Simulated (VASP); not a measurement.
The system is CeBPt3.

```
Pt Ce B
1.0
     4.00433    0.00000    0.00000
     0.00000    4.00433    0.00000
     0.00000    0.00000    5.07547
Pt Ce B
3 1 1
Direct
  0.50000 0.00000 0.52090
  0.00000 0.50000 0.52090
  0.50000 0.50000 0.12010
  0.00000 0.00000 0.00000
  0.50000 0.50000 0.68000
```

- Program: VASP 6.6.1
- Task: relaxation of cell and atoms
- Functional: PBE
- Dispersion: D3
- Potentials or basis: VASP PAW PBE potentials, release 64 (Pt, Ce, B)
- Cutoff: 600 eV
- k mesh: 7 × 7 × 5
- Occupations: fermi-dirac, width 0.05 eV
- Spin: collinear spin, ferromagnetic start
- Starting moments: [0.0, 0.0, 0.0, 1.0, 0.0] μB

At the start: pressure -2.6 GPa; volume 16.28 Å³/atom.

Problem. Where does the relaxation end?

Solution. Over 18 steps the energy falls by 40.1 meV/atom and the volume is 15.90 Å³/atom (-2.3 %); space group P4mm (No. 99, to 0.05 Å); moment 0.58 μB per cell.

Step by step:
| step | energy change (eV) | largest force (eV/Å) | pressure (GPa) | volume (Å³) |
| --- | --- | --- | --- | --- |
| 1 | 0.0000 | 1.6208 | -2.62 | 81.38 |
| 2 | -0.1120 | 0.7033 | 4.10 | 78.29 |
| 3 | -0.1120 | 0.7342 | 3.92 | 78.36 |
| 4 | -0.1502 | 0.6035 | -1.25 | 80.25 |
| 5 | -0.1582 | 0.4619 | 0.13 | 79.71 |
| 6 | -0.1722 | 0.3238 | -0.80 | 79.98 |
| 7 | -0.1742 | 0.3300 | -1.22 | 80.12 |
| 8 | -0.1821 | 0.2968 | 0.85 | 79.26 |
| 9 | -0.1822 | 0.2941 | 0.94 | 79.20 |
| 10 | -0.1910 | 0.2105 | 0.72 | 79.27 |
| 11 | -0.1991 | 0.1740 | 0.28 | 79.44 |
| 12 | -0.1998 | 0.0034 | -0.61 | 79.77 |
| 13 | -0.2000 | 0.0542 | -0.31 | 79.66 |
| 14 | -0.2002 | 0.0370 | 0.16 | 79.45 |
| 15 | -0.2003 | 0.0219 | 0.03 | 79.51 |
| 16 | -0.2003 | 0.0204 | 0.01 | 79.52 |
| 17 | -0.2003 | 0.0110 | 0.01 | 79.51 |
| 18 | -0.2003 | 0.0069 | 0.00 | 79.51 |

Final structure:
```
Pt Ce B
1.0
     3.91174    0.00000    0.00000
     0.00000    3.91174    0.00000
     0.00000    0.00000    5.19593
Pt Ce B
3 1 1
Cartesian
  1.9559 0.0000 2.6713
  0.0000 1.9559 2.6713
  1.9559 1.9559 0.6452
  0.0000 0.0000 5.0570
  1.9559 1.9559 3.7215
```

Caveat: the magnetic or orbital state may not be the lowest; without U or exact exchange the f levels are misplaced, which can close gaps and shift moments and volumes; pairwise dispersion overbinds metals, which lowers pressure and volume.

Run time: the PBE+D3 cell relaxation behind this (5 atoms in its input) took 16 min on one MPI rank of Intel Xeon 6975P-C (Granite Rapids). Command: `mpirun -np 1 vasp_std > vasp.out`. The host was shared with other jobs, which can slow a run.
